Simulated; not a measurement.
A plane-wave DFT run (scalar-relativistic PAW potentials unless the input names others): input and command.

```yaml
crystal:
  lattice:
    - [2.4318007912, -1.4468426679, 0.0414468388]
    - [2.5270711062, 1.6018074147, 0.0414468388]
    - [-1.4534825839, -0.0454213307, 4.4162955155]
  atoms:
    - { symbol: V, position: [0.0, 0.0, 0.0], spin: 0.91 }
    - { symbol: O, position: [0.7347783375, 0.7347783375, 0.2137769808] }
    - { symbol: O, position: [0.2652216625, 0.2652216625, 0.7862230192] }
basis:
  ecutwfc: 420
kpoints:
  mp_grid: { grid: [10, 10, 6] }
hamiltonian:
  xc: pbe
  dispersion: d3bj
  hubbard: { sites: [{ species: V, l: d, u_eff: 3.25 }] }
scf:
  occupations: { method: gaussian, width: 0.05 }
  max_iter: 1
output:
  forces: true
  eigenvalues: true
  stress: true
magnetization:
  spin_polarized: true
```

```bash
dft run input.yaml --threads 1 --pin off --max-ram 2560MiB --backend cpu --events-out ev --progress --plain --runs-dir out
```

Abridged log:
```
V: projections on atomic orbitals take those of the free atom [Ne] 3s2 3p6 3d3 4s2, of charge +0.00 (hamiltonian.pseudopotentials.projection_atoms); the dataset's partial waves leave at most 5.8e-7 of an orbital's norm unspanned inside its sphere
O: projections on atomic orbitals take those of the free atom [He] 2s2 2p4, of charge +0.00 (hamiltonian.pseudopotentials.projection_atoms); the dataset's partial waves leave at most 1.9e-8 of an orbital's norm unspanned inside its sphere
Pseudopotentials: kind: paw
Pseudopotential: V, paw, valence charge 13, recommended cutoff 420 eV (normal)
Pseudopotential: O, paw, valence charge 6, recommended cutoff 420 eV (normal)
Functional definition: PBE
Crystal: 3 atoms, lattice volume = 33.533 Å³
Basis set: ecut = 420 eV, 647 PW (Γ), exchange–correlation on 40×48×64 points (8 copies of the dense FFT grid, shifted against one another)
Bands: 17, of which v1, the nominal top of the filled ones, is band 13 counted from 1 (12 counted from 0)
Symmetry: 2 space group operations
Space group: P-1 (ITA 2), of the structure as read, at distance tolerance 3.2e-5 Å
Magnetic group: BNS 2.4 (UNI 4), of the structure as read, at distance tolerance 3.2e-5 Å
k-points: 304 of 600
Initial density: superposition of atomic densities (chi_scale 0.1, normalization cell, long waves kept (reshape's long-wave potential 0.05 eV rms))
Starting moments: Σ|m| = 0.91 μB on 1 of 3 sites
Initial wavefunctions: pseudopotential atomic-orbital guess
Functional: x = pbe(κ = 0.804, μ = 0.21951497), c = pbe(β = 0.06672455)
SCF iter   1: F=—  HF=-4046.297570 eV  |F-HF|=—  |Δ(HF+E_count)|=         —  Δρ=4.50e-2 (↑4.50e-2 ↓2.99e-2) dr2=2.04e0  dr2_m=1.45e-1  M=1.000 μB ∫|m|=1.357 μB  β_m=1.00  ethr=3.10e-3  ⟨swp⟩=4.7  Hψ=102306  notcnv=0
Occupation matrices written to <dir>
```

Task: Find the fault.

Result: The fault is too few SCF iterations (scf.max_iter: not typed → 1, the first being the value of the sound run). Setting it back cures it. The log, from which this was withheld above, says: «Error: did not converge after 1 iterations: dr2 = 2.04e0 (threshold 1.00e-7), under the density mixer `msr1`, which `scf.mixing.algorithm: auto` chose by the deck's other keys (type `scf.mixing.algorithm: msr1` to keep it); raise `scf.max_iter`, which need not help a stalled SCF, or adjust the mixing (`scf.mixing`) or, under a smearing, its width (`scf.occupations.width` …» The run stopped without converging. A reference run from the same start on usual settings converged with pressure 0.74 GPa, largest force 0.117 eV/Å, gap on the mesh 0.93 eV.

The run took 3.6 s on 1 thread of AMD EPYC 9R45 96-Core Processor (Zen 5) (shared host), peak memory 0.61 GiB.